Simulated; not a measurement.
## Relativistic treatment of LuSe

```yaml
crystal:
  lattice:
    - [0.00000, 2.78800, 2.78800]
    - [2.78800, 0.00000, 2.78800]
    - [2.78800, 2.78800, 0.00000]
  atoms:
    - { symbol: Lu, position: [0.00000, 0.00000, 0.00000] }
    - { symbol: Se, position: [0.50000, 0.50000, 0.50000] }
```

Atoms are numbered in the order listed.

The cell is COD entry 1538176, as deposited and not checked against the literature; nothing was relaxed.

One fixed cell is solved with PBE by LAPW (all electrons) under different relativistic treatments. Pressure is positive in compression.

Numerical set-up: a Γ-centred 9×9×9 k mesh, Fermi–Dirac smearing of 0.02 eV, basis error target 1 meV/atom, no spin polarisation.

```json
{"setting": "scalar-relativistic", "P (GPa)": "3.02"}
{"setting": "non-relativistic", "P (GPa)": "?"}
{"setting": "with spin–orbit coupling", "P (GPa)": "?"}
{"setting": "scalar-relativistic, point nuclei", "P (GPa)": "3.02"}
{"setting": "scalar-relativistic, inner shells corrected to Dirac", "P (GPa)": "3.04"}
```

(1) Give the missing entry: row "with spin–orbit coupling", column "P (GPa)".

(2) Fill in "P (GPa)" for the row "non-relativistic".

## Answers

(1) 2.80.

(2) 7.96.

Cost: 5 timed runs behind this (inputs of 2 atoms) took 14 s to 1.9 min of wall time each (median 15 s), on one thread (processor not recorded). The program was a development build.
